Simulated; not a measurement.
**Calculated with an electronic-structure code: YbGe₂Ru₂, relaxation**

The input file (plane waves):

```yaml
crystal:
  lattice:
    - [0.0, 4.183866, 0.0]
    - [4.183866, 0.0, 0.0]
    - [2.091933, 2.091933, -4.859277]
  atoms:
    - { symbol: Ge, position: [0.375, 0.375, 0.25] }
    - { symbol: Ge, position: [0.625, 0.625, 0.75] }
    - { symbol: Ru, position: [0.75, 0.25, 0.5] }
    - { symbol: Ru, position: [0.25, 0.75, 0.5] }
    - { symbol: Yb, position: [0.0, 0.0, 0.0] }
kpoints:
  mp_grid: { grid: [6, 6, 6], shift: [0, 0, 0] }
magnetization:
  spin_polarized: false
scf:
  occupations: { method: fermi_dirac }
  lower_state_search: "off"
hamiltonian:
  pseudopotentials: { kind: paw }
  xc: pbe
basis:
  ecutwfc: 420
  fft_grid_basis: typed
relax:
  max_steps: 80
  cell: { p_target: 5.0 }
  f_tol: 0.03
output:
  forces: true
  stress: true
  eigenvalues: true
  bader: true
  populations: true
  elf: true
  write_potential: true
  volumetric_format: npy
  dos:
    e_range: [-12, 8]
    de: 0.05
    projected: { site_lists: { Ge: [Ge], Ru: [Ru], Yb: [Yb] } }
  write_density: true
checkpoint:
  read: saved_state
```

Run with:

```bash
dft run input.yaml --threads 2 --pin off --max-ram 2560MiB --backend cpu --events-out ev --progress --plain --runs-dir out
```

Origin of the cell: a database entry, scaled a little.

The smearing width isn't typed, so it takes its default of 0.1 eV.

The saved state is a converged single point of the same cell.

Steps («new basis» is an SCF on plane waves selected anew at the same cell):

```csv
step,ΔH (meV/atom),max force component (eV/Å),P (GPa),volume (Å³),SCF iterations,step was
1,0.0,0.495,8.00,85.06,7,accepted
2,-7.4,0.193,4.16,87.44,9,accepted
3,-8.0,0.065,4.82,87.17,6,accepted
4,-8.0,0.010,5.00,87.11,6,accepted
5,-8.1,0.010,5.00,87.11,9,new basis
```

Step 1, with forces in eV/Å:

```xyz
5
Lattice="0.000 4.184 0.000 4.184 0.000 0.000 2.092 2.092 -4.859" Properties=species:S:1:pos:R:3:forces:R:3 pbc="T T T" step=1
Ge    2.092    2.092   -1.215    0.000    0.000   -0.495
Ge    4.184    4.184   -3.644    0.000    0.000    0.495
Ru    2.092    4.184   -2.430    0.000    0.000    0.000
Ru    4.184    2.092   -2.430    0.000    0.000    0.000
Yb    0.000    0.000    0.000    0.000    0.000    0.000
```

Step 2, with forces in eV/Å:

```xyz
5
Lattice="0.000 4.203 0.000 4.203 0.000 0.000 2.101 2.101 -4.950" Properties=species:S:1:pos:R:3:forces:R:3 pbc="T T T" step=2
Ge    2.101    2.101   -1.256    0.000    0.000   -0.193
Ge    4.203    4.203   -3.694    0.000    0.000    0.193
Ru    2.101    4.203   -2.475    0.000    0.000    0.000
Ru    4.203    2.101   -2.475    0.000    0.000    0.000
Yb    0.000    0.000    0.000    0.000    0.000    0.000
```

Step 3, with forces in eV/Å:

```xyz
5
Lattice="0.000 4.191 0.000 4.191 0.000 0.000 2.096 2.096 -4.962" Properties=species:S:1:pos:R:3:forces:R:3 pbc="T T T" step=3
Ge    2.096    2.096   -1.262    0.000    0.000   -0.065
Ge    4.191    4.191   -3.700    0.000    0.000    0.065
Ru    2.096    4.191   -2.481    0.000    0.000    0.000
Ru    4.191    2.096   -2.481    0.000    0.000    0.000
Yb    0.000    0.000    0.000    0.000    0.000    0.000
```

Step 5, with forces in eV/Å:

```xyz
5
Lattice="0.000 4.189 0.000 4.189 0.000 0.000 2.095 2.095 -4.964" Properties=species:S:1:pos:R:3:forces:R:3 pbc="T T T" step=5
Ge    2.095    2.095   -1.264    0.000    0.000   -0.010
Ge    4.189    4.189   -3.700    0.000    0.000    0.010
Ru    2.095    4.189   -2.482    0.000    0.000    0.000
Ru    4.189    2.095   -2.482    0.000    0.000    0.000
Yb    0.000    0.000    0.000    0.000    0.000    0.000
```

* Enthalpy lowered by: 8.1 meV/atom
* Volume change: 2.41 %
* Final pressure: 5.00 GPa
* Relaxation steps listed: 5

Caveats: f shells without a U or exact exchange are poorly placed; no spin polarisation, so a magnetic state may lie lower; no spin-orbit coupling, though heavy elements are present; the relaxation held the start's symmetry, so the end may be a saddle point.

The run took 88 s on 2 threads of Arm Neoverse N1, with other jobs on the host, peak memory 0.49 GiB, from a saved density.
